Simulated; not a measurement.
# Ti3Nb (I4/mmm): a series of runs

One crystal, Ti3Nb, is run at these levels: PBEsol; tasks: single point.

All numbers are computed with an electronic-structure code; they aren't measurements. Logs are shortened: lines on timing, memory, paths and dates and some standing lists are left out, and cuts for length are marked.

## Step 1: The structure

The structure is tetragonal, space group I4/mmm (No. 139). Conventional cell: a = 3.955 Å, b = 3.955 Å, c = 8.983 Å, α = 90.00°, β = 90.00°, γ = 90.00°. Nb (site symmetry 4/mmm) has 12 Ti at 2.80 to 2.99 Å as nearest neighbours. Ti (site symmetry 4/mmm) has 4 Nb at 2.80 Å and 8 Ti at 2.99 Å as nearest neighbours. Ti (site symmetry -4m2) has 8 Ti at 2.80 to 2.99 Å and 4 Nb at 2.99 Å as nearest neighbours.

The cell comes from a database or a generator and needn't be the stable form of this composition.

## Step 2: Single point, PBEsol, 16.51 Å³/atom (volume scaled by 0.94)

Input file input.yaml:

```yaml
crystal:
  lattice:
    - [-1.9372010806, 1.9372010806, 4.3998227623]
    - [1.9372010806, -1.9372010806, 4.3998227623]
    - [1.9372010806, 1.9372010806, -4.3998227623]
  atoms:
    - { symbol: Nb, position: [0.0, 0.0, 0.0] }
    - { symbol: Ti, position: [0.5, 0.5, 0.0] }
    - { symbol: Ti, position: [0.25, 0.75, 0.5] }
    - { symbol: Ti, position: [0.75, 0.25, 0.5] }
kpoints:
  mp_grid: { grid: [9, 9, 9] }
scf:
  occupations: { method: fermi_dirac, width: 0.05 }
hamiltonian:
  xc: pbesol
  pseudopotentials: { kind: all_electron, lapw: { basis_error: 0.001 } }
output:
  forces: true
  stress: true
  eigenvalues: true
```

Potentials or basis: all-electron LAPW, scalar-relativistic.

Started as:

```sh
$ dft run input.yaml --threads 2 --pin off --max-ram 8192MiB --backend cpu --events-out ev --progress --plain --runs-dir out
```

What it wrote:

```text
Warning: RAYON_NUM_THREADS=2 ignored (pool sized by the plan → 2); use --threads N
LAPW: plane waves up to 8.008 Å⁻¹, error target 1.0e-3 eV per atom; small_component_spin mean_spin; Ti in spheres of 1.370 Å, 12 of its electrons in bands, Dirac shells []; Nb in spheres of 1.370 Å, 29 of its electrons in bands, Dirac shells [] (how accurate: hamiltonian.pseudopotentials.lapw.basis_error, Limitations)
Engine: dft, aarch64-unknown-linux-gnu
Pseudopotentials: kind: all_electron
Pseudopotential: Nb, LAPW, valence charge 29, lapw/all_electron/scalar/gaussian/Nb, Koelling and Harmon's equation, gaussian nucleus
Pseudopotential: Ti, LAPW, valence charge 12, lapw/all_electron/scalar/gaussian/Ti, Koelling and Harmon's equation, gaussian nucleus
Functional definition: PBEsol
  exchange = pbesol_x
  correlation = pbesol_c
Crystal: 4 atoms, lattice volume = 66.046 Å³
Basis set: ecut = 244.33145437236522 eV, 559 PW (Γ), FFT grids on a1+a3, a2+a3, a3, exchange–correlation at level 2
Bands: 39, of which v1, the nominal top of the filled ones, is band 33 counted from 1 (32 counted from 0)
Symmetry: 16 space group operations
Space group: I4/mmm (ITA 139), of the structure as read, at distance tolerance 4.0e-5 Å
k-points: 75 of 729
Non-local potential: Nb, projectors of the file, none
Non-local potential: Ti, projectors of the file, none
Initial density: superposition of atomic densities (chi_scale 0.1, normalization cell, long waves kept (reshape's long-wave potential 0.00 eV rms))
Initial wavefunctions: plane waves of lowest kinetic energy (no species holds an atomic orbital)
Functional: x = pbesol(κ = 0.804, μ = 0.12345679012345678), c = pbesol(β = 0.046)
iter 1 solved again at ethr=6.54e-3 eV; its pass at ethr=1.00e-1 eV (dr2=4.25e0 eV) is discarded
SCF iter   1: F=—  HF=-173512.978977 eV  |F-HF|=—  |Δ(HF+E_count)|=         —  Δρ=5.41e-2  dr2=4.25e0  ethr=6.54e-3  ⟨swp⟩=2.0  Hψ=19059  notcnv=0
preconditioner: auto → Kerker (q_TF=auto, 2.721 Å⁻¹)  [metal: Δε(μ)=0.003 eV  Ē_g=3.106 eV  σ=0.050 eV  W_gap=0.02  n_scr=30 (ndim 8)  ℏωp=18.8 eV  f_vac=0.000  D(μ)=5.90/eV (n_scr^D=76)]
SCF iter   2: F=—  HF=-173511.621139 eV  |F-HF|=—  |Δ(HF+E_count)|=    1.36e0  Δρ=2.66e-2  dr2=1.09e0  ethr=6.54e-3  ⟨swp⟩=2.8  Hψ=9652  notcnv=0
SCF iter   3: F=—  HF=-173511.436940 eV  |F-HF|=—  |Δ(HF+E_count)|=   1.84e-1  Δρ=2.30e-2  dr2=9.35e-1  ethr=1.68e-3  ⟨swp⟩=2.7  Hψ=9363  notcnv=0
SCF iter   4: F=—  HF=-173511.340479 eV  |F-HF|=—  |Δ(HF+E_count)|=   9.65e-2  Δρ=1.33e-2  dr2=2.39e-1  ethr=1.44e-3  ⟨swp⟩=2.0  Hψ=9177  notcnv=0
SCF iter   5: F=—  HF=-173511.308392 eV  |F-HF|=—  |Δ(HF+E_count)|=         —  Δρ=6.81e-3  dr2=3.71e-2  ethr=3.68e-4  ⟨swp⟩=2.0  Hψ=9498  notcnv=0
the basis was enlarged: its passes take 81.5 KiB over the memory plan, 2 of 2 planned eigensolver slots
SCF iter   6: F=—  HF=-173511.305787 eV  |F-HF|=—  |Δ(HF+E_count)|=   2.61e-3  Δρ=3.42e-3  dr2=1.05e-2  ethr=5.71e-5  ⟨swp⟩=2.0  Hψ=9376  notcnv=0
SCF iter   7: F=—  HF=-173511.306437 eV  |F-HF|=—  |Δ(HF+E_count)|=   6.50e-4  Δρ=1.58e-3  dr2=4.02e-3  ethr=1.61e-5  ⟨swp⟩=2.0  Hψ=9376  notcnv=0
iter 8 solved again at ethr=5.31e-8 eV; its pass at ethr=6.19e-6 eV (dr2=3.45e-5 eV) is discarded
SCF iter   8: F=—  HF=-173511.306114 eV  |F-HF|=—  |Δ(HF+E_count)|=   3.23e-4  Δρ=2.29e-4  dr2=3.44e-5  ethr=5.31e-8  ⟨swp⟩=2.0  Hψ=15452  notcnv=0
SCF iter   9: F=—  HF=-173511.306115 eV  |F-HF|=—  |Δ(HF+E_count)|=   8.27e-7  Δρ=8.83e-5  dr2=1.02e-5  ethr=5.29e-8  ⟨swp⟩=2.0  Hψ=9376  notcnv=0
SCF iter  10: F=—  HF=-173511.306113 eV  |F-HF|=—  |Δ(HF+E_count)|=   1.29e-6  Δρ=1.64e-5  dr2=3.18e-7  ethr=1.57e-8  ⟨swp⟩=2.0  Hψ=9377  notcnv=0
SCF iter  11: F=-173511.306113 eV  HF=-173511.306113 eV  |F-HF|=9.79e-8  |Δ(HF+E_count)|=   4.11e-8  Δρ=6.42e-6  dr2=6.87e-8  ethr=4.89e-10  ⟨swp⟩=2.0  Hψ=9376  notcnv=0
SCF 1 converged in 11 iterations: F = -173511.306113 eV  dr2 = 6.87e-8
SCF converged after 11 iterations
Free energy (F): -173511.306113 eV
Harris-Foulkes:  -173511.306113 eV  (|F-HF|=9.79e-8)
Internal energy: -173511.253640 eV  (E = F + TS)
E sigma→0 (E₀):  -173511.279877 eV
Entropy (-TS):   -0.052473 eV (-13.118 meV/atom)
Fermi energy:    16.265204 eV
--- Per-component energies (eV) ---
  E_band       = -4157.933177
  E_kinetic    = 177761.404697
  E_xc         = -6549.686989
  E_electrostatic = -344722.971349  (all electrons and nuclei)
  E_smearing   = -0.052473  (= −TS)
  E_closure    = 0.000000  (closes the sum)
  E_atoms      = -173479.069282  (free atoms, spherical and without spin; not in F)
  Σ components = -173511.306113   (vs F -173511.306113, Δ=0.00e0)
  Basis errors (estimates in eV, not in F): energy 1.7e-4 per atom: plane waves 1.2e-4 (6.4e-5 summed), levels above the bands 6.3e-19, relativity 5.2e-9, radial functions 4.7e-5, core shells 4.3e-7; eigenvalues (radial functions only) 1.2e-6; not estimated: angular momenta, meshes, grids; target (lapw.basis_error) 1.0e-3; muffin-tin radii Ti 1.370 Å, Nb 1.370 Å
--- Forces (eV/Å), atoms counted from 1 ---
  atom   1  Nb    -0.00000000     0.00000000     0.00000000
  atom   2  Ti    -0.00000000     0.00000000     0.00000000
  atom   3  Ti     0.00000000     0.00000000     0.00000000
  atom   4  Ti     0.00000000     0.00000000     0.00000000
  max |Σ_I F_I| component: 2.60e-18 eV/Å
--- Stress (GPa, compression-positive) ---
        2.696966       0.000000       0.000000
        0.000000       2.696966       0.000000
        0.000000       0.000000       2.918898
  P = ⅓ Tr σ = 2.7709 GPa (27.709 kbar)
--- Band table (eV; the first three rows and the last of 75) ---
  k-point 0: bands = ["-325.8839", "-325.8839", "-325.8731", "-175.7537", "-175.7351", "-175.7287", "-175.7287", "-175.7273", "-40.0332", "-39.8475", "-39.8303", "-37.7772", "-16.6017", "-16.6017", "-16.5931", "-16.3376", "-16.3376", "-16.2346", "-16.0593", "-16.0593", "-16.0273", "-13.8786", "-13.8786", "-13.8606", "10.0900", "13.0517", "13.5335", "14.1008", "14.3201", "15.5500", "15.5500", "16.0824", "16.0824", "16.3065", "17.5806", "17.5806", "18.1726", "18.2337", "18.2426"]
  k-point 1: bands = ["-325.8839", "-325.8839", "-325.8731", "-175.7537", "-175.7351", "-175.7287", "-175.7287", "-175.7273", "-40.0218", "-39.8571", "-39.8303", "-37.7788", "-16.6297", "-16.5593", "-16.5342", "-16.3849", "-16.3188", "-16.2038", "-16.1289", "-16.0523", "-16.0322", "-13.9199", "-13.8765", "-13.8634", "10.4089", "13.3091", "13.8051", "14.3018", "14.5241", "15.1438", "15.6798", "15.7664", "16.2736", "16.4848", "17.2607", "17.5596", "17.6814", "18.2648", "18.3641"]
  k-point 2: bands = ["-325.8839", "-325.8839", "-325.8731", "-175.7537", "-175.7351", "-175.7287", "-175.7287", "-175.7273", "-39.9923", "-39.8811", "-39.8313", "-37.7817", "-16.6796", "-16.4890", "-16.4663", "-16.3609", "-16.3592", "-16.2497", "-16.1624", "-16.0497", "-16.0360", "-13.9772", "-13.8711", "-13.8707", "11.2846", "13.9112", "14.3336", "14.5834", "14.6981", "15.0287", "15.1046", "16.0814", "16.6617", "16.7156", "16.7960", "16.7960", "17.9467", "17.9849", "18.0983"]
  k-point 74: bands = ["-325.8839", "-325.8839", "-325.8731", "-175.7537", "-175.7351", "-175.7287", "-175.7287", "-175.7273", "-40.0076", "-39.8531", "-39.8480", "-37.7811", "-16.6482", "-16.6470", "-16.3890", "-16.2641", "-16.2595", "-16.2367", "-16.2168", "-16.0807", "-16.0669", "-13.9156", "-13.8863", "-13.8828", "12.2150", "12.4084", "12.8862", "13.4213", "14.0433", "14.0584", "14.8708", "15.4434", "16.4739", "16.6731", "18.6811", "18.8181", "18.9313", "19.0168", "19.6278"]
```

It took 31 s on 2 threads of Arm Neoverse V1, shared host; peak memory 0.64 GiB.

What came out:

| Item | Value |
| --- | --- |
| Free energy | -173511.3061 eV |
| Pressure | 2.8 GPa |
| Band gap on the k mesh | none (metal or under the smearing width) |

## Step 3: Single point, PBEsol, 16.86 Å³/atom (volume scaled by 0.96)

input.yaml, as its differences from that of step 2:

```diff
@@ -2,5 +2,5 @@
   lattice:
-    - [-1.9372010806, 1.9372010806, 4.3998227623]
-    - [1.9372010806, -1.9372010806, 4.3998227623]
-    - [1.9372010806, 1.9372010806, -4.3998227623]
+    - [-1.9508437912, 1.9508437912, 4.4308084506]
+    - [1.9508437912, -1.9508437912, 4.4308084506]
+    - [1.9508437912, 1.9508437912, -4.4308084506]
   atoms:
```

Potentials or basis: all-electron LAPW, scalar-relativistic.

Started as:

```sh
$ dft run input.yaml --threads 2 --pin off --max-ram 8192MiB --backend cpu --events-out ev --progress --plain --runs-dir out
```

Wall time 31 s (2 threads of Arm Neoverse V1, shared host); peak memory 0.64 GiB.

The run converged. Its results:

| Quantity | Value |
| --- | --- |
| Free energy | -173511.3177 eV |
| Pressure | -0.1 GPa |
| Band gap on the k mesh | none (metal or under the smearing width) |

## Step 4: Single point, PBEsol, 17.21 Å³/atom (volume scaled by 0.98)

input.yaml, as its differences from that of step 3:

```diff
@@ -2,5 +2,5 @@
   lattice:
-    - [-1.9508437912, 1.9508437912, 4.4308084506]
-    - [1.9508437912, -1.9508437912, 4.4308084506]
-    - [1.9508437912, 1.9508437912, -4.4308084506]
+    - [-1.9642983115, 1.9642983115, 4.4613667159]
+    - [1.9642983115, -1.9642983115, 4.4613667159]
+    - [1.9642983115, 1.9642983115, -4.4613667159]
   atoms:
```

Started as:

```sh
$ dft run input.yaml --threads 2 --pin off --max-ram 8192MiB --backend cpu --events-out ev --progress --plain --runs-dir out
```

It took 33 s on 2 threads of Arm Neoverse V1, shared host; peak memory 0.64 GiB.

The run converged. Its results:

```
Free energy            : -173511.3054 eV
Pressure               : -2.7 GPa
Band gap on the k mesh : none (metal or under the smearing width)
```

## Step 5: Single point, PBEsol, 17.57 Å³/atom

input.yaml, as its differences from that of step 4:

```diff
@@ -2,5 +2,5 @@
   lattice:
-    - [-1.9642983115, 1.9642983115, 4.4613667159]
-    - [1.9642983115, -1.9642983115, 4.4613667159]
-    - [1.9642983115, 1.9642983115, -4.4613667159]
+    - [-1.977571, 1.977571, 4.491512]
+    - [1.977571, -1.977571, 4.491512]
+    - [1.977571, 1.977571, -4.491512]
   atoms:
```

Started as:

```sh
$ dft run input.yaml --threads 2 --pin off --max-ram 8192MiB --backend cpu --events-out ev --progress --plain --runs-dir out
```

It took 33 s on 2 threads of Arm Neoverse V1, shared host; peak memory 0.64 GiB.

It converged, with:

| Quantity | Value |
| --- | --- |
| Free energy | -173511.2714 eV |
| Pressure | -5.0 GPa |
| Band gap on the k mesh | none (metal or under the smearing width) |

## Step 6: Single point, PBEsol, 17.92 Å³/atom (volume scaled by 1.02)

input.yaml, as its differences from that of step 5:

```diff
@@ -2,5 +2,5 @@
   lattice:
-    - [-1.977571, 1.977571, 4.491512]
-    - [1.977571, -1.977571, 4.491512]
-    - [1.977571, 1.977571, -4.491512]
+    - [-1.9906678784, 1.9906678784, 4.5212579795]
+    - [1.9906678784, -1.9906678784, 4.5212579795]
+    - [1.9906678784, 1.9906678784, -4.5212579795]
   atoms:
```

Potentials or basis: all-electron LAPW, scalar-relativistic.

Started as:

```sh
$ dft run input.yaml --threads 2 --pin off --max-ram 8192MiB --backend cpu --events-out ev --progress --plain --runs-dir out
```

Wall time 33 s (2 threads of Arm Neoverse V1, shared host); peak memory 0.64 GiB.

It converged, with:

```yaml
Free_energy: -173511.2175 eV
Pressure: -7.2 GPa
Band_gap_on_the_k_mesh: none (metal or under the smearing width)
```

## Step 7: Single point, PBEsol, 18.27 Å³/atom (volume scaled by 1.04)

input.yaml, as its differences from that of step 6:

```diff
@@ -2,5 +2,5 @@
   lattice:
-    - [-1.9906678784, 1.9906678784, 4.5212579795]
-    - [1.9906678784, -1.9906678784, 4.5212579795]
-    - [1.9906678784, 1.9906678784, -4.5212579795]
+    - [-2.0035946554, 2.0035946554, 4.5506176202]
+    - [2.0035946554, -2.0035946554, 4.5506176202]
+    - [2.0035946554, 2.0035946554, -4.5506176202]
   atoms:
```

Started as:

```sh
$ dft run input.yaml --threads 2 --pin off --max-ram 8192MiB --backend cpu --events-out ev --progress --plain --runs-dir out
```

It took 33 s on 2 threads of Arm Neoverse V1, shared host; peak memory 0.64 GiB.

It converged, with:

```yaml
Free_energy: -173511.1457 eV
Pressure: -9.2 GPa
Band_gap_on_the_k_mesh: none (metal or under the smearing width)
```

## Step 8: Single point, PBEsol, 18.62 Å³/atom (volume scaled by 1.06)

input.yaml, as its differences from that of step 7:

```diff
@@ -2,5 +2,5 @@
   lattice:
-    - [-2.0035946554, 2.0035946554, 4.5506176202]
-    - [2.0035946554, -2.0035946554, 4.5506176202]
-    - [2.0035946554, 2.0035946554, -4.5506176202]
+    - [-2.0163567489, 2.0163567489, 4.5796032273]
+    - [2.0163567489, -2.0163567489, 4.5796032273]
+    - [2.0163567489, 2.0163567489, -4.5796032273]
   atoms:
```

Started as:

```sh
$ dft run input.yaml --threads 2 --pin off --max-ram 8192MiB --backend cpu --events-out ev --progress --plain --runs-dir out
```

It took 33 s on 2 threads of Arm Neoverse V1, shared host; peak memory 0.64 GiB.

The run converged. Its results:

```
Free energy            : -173511.0575 eV
Pressure               : -10.9 GPa
Band gap on the k mesh : none (metal or under the smearing width)
```
